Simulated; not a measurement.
Crystal: ZrPbO3.

```
Pb Zr O
1.0
     4.20893    0.00000    0.00000
     0.00000    4.20893    0.00000
     0.00000    0.00000    4.20893
Pb Zr O
1 1 3
Direct
  0.50000 0.50000 0.50000
  0.00000 0.00000 0.00000
  0.00000 0.50000 0.00000
  0.00000 0.00000 0.50000
  0.50000 0.00000 0.00000
```

The cell is a database's computed one.

Base run:

* Program: an electronic-structure code
* Functional: r2SCAN
* Potentials or basis: built-in PAW
* Cutoff: 500 eV
* Density cutoff: 2000 eV
* k mesh: 6 × 6 × 6
* Occupations: fermi-dirac, width 0.05 eV
* Spin: no spin polarisation
* Hubbard terms: Zr d U = 2 eV

Its results: band gap on the k mesh 2.70 eV, indirect (least direct gap 2.84 eV); pressure -4.7 GPa.

The run is repeated on the same cell with these changes: hubbard terms from Zr d U = 2 eV to Zr d U = 6 eV. What comes out?

Band gap on the k mesh 2.63 eV, indirect (least direct gap 2.79 eV); pressure -2.4 GPa.

Caveats: spin-orbit coupling is left out, which as a rule narrows the gap of such compounds by several tenths of an eV; the PAW data sets come from PBE, with cores solved anew for the run's functional, which leaves a small shift of forces and pressure; the density of states is complete only up to the lowest level of the last band computed.

A k mesh can miss the band edges.

Not every run made on this cell is shown here.

Timing: of two timed runs behind this (inputs of 5 atoms), the shorter took 8.6 s of wall time and the longer 8.7 s, on 2 threads of Arm Neoverse V1. Launch command: `dft run input.yaml --threads 2 --pin off --max-ram 5632MiB --backend cpu --events-out ev --progress --plain --runs-dir out`. The hosts were shared with other jobs. The program was a development build.
